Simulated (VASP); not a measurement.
## MgSe: single point with LDA

The system is MgSe.

```xyz
2
Lattice="0.0000 2.9689 2.9689 2.9689 0.0000 2.9689 2.9689 2.9689 0.0000" Properties=species:S:1:pos:R:3 pbc="T T T"
Mg    0.0000    0.0000    0.0000
Se    1.4845    1.4845    1.4845
```

The cell comes from a database or a generator and needn't be the stable form of this composition.

| Item | Value |
| --- | --- |
| Program | VASP 6.6.1 |
| Task | single point |
| Functional | LDA |
| Potentials or basis | VASP PAW LDA potentials, release 64 (Mg, Se) |
| Cutoff | 520 eV |
| k mesh | 6 × 6 × 6 |
| Occupations | gaussian, width 0.1 eV |
| Spin | no spin polarisation |

```
Pressure               : -1.7 GPa
Band gap on the k mesh : 2.42 eV, direct
```

Levels at points of the mesh, in eV from the valence-band top:
```
           k point  band 2  band 3  band 4  band 5  band 6  band 7
(0.00, 0.00, 0.00)    0.00    0.00    0.00    2.42    6.99    6.99
(0.50, 0.00, 0.00)   -3.28   -0.37   -0.37    4.04    6.81    6.81
(0.50, 0.50, 0.00)   -3.00   -1.13   -1.13    3.26    4.73   10.52
```

Run time: 4.3 s on 1 thread of Intel(R) Xeon(R) 6975P-C (Granite Rapids) (shared host), peak memory 0.15 GiB.

Expect the measured gap to be larger: semilocal functionals such as LDA lack the derivative discontinuity.
